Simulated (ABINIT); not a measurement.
The system is AlFe.

```
Fe Al
1.0
     2.91000    0.00000    0.00000
     0.00000    2.91000    0.00000
     0.00000    0.00000    2.91000
Fe Al
1 1
Direct
  0.50000 0.50000 0.50000
  0.00000 0.00000 0.00000
```

Program: ABINIT 10.8.3 (patched build). Alike in all runs: spin collinear, ferromagnetic start; cell as given; smearing fermi-dirac 0.05 eV. Hardware: 1 thread of Intel(R) Xeon(R) Processor @ 2.70GHz, with other jobs on the host.

Problem. Order these runs on this cell by their wall time, lowest first.
A. task single point; level LDA; potentials or basis JTH PAW LDA v2.0; k mesh 7 × 7 × 7; cutoff (eV) 544; fine-grid cutoff 1088.46 eV
B. task band structure; level LDA-PZ; potentials or basis JTH PAW LDA v2.0; k mesh 9 × 9 × 9; cutoff (eV) 544; fine-grid cutoff 1088.46 eV
C. task band structure; level BP86; potentials or basis JTH PAW PBE v2.0; k mesh 9 × 9 × 9; cutoff (eV) 707; fine-grid cutoff 1306.15 eV

Solution. A (18 s), B (42 s), C (92 s).
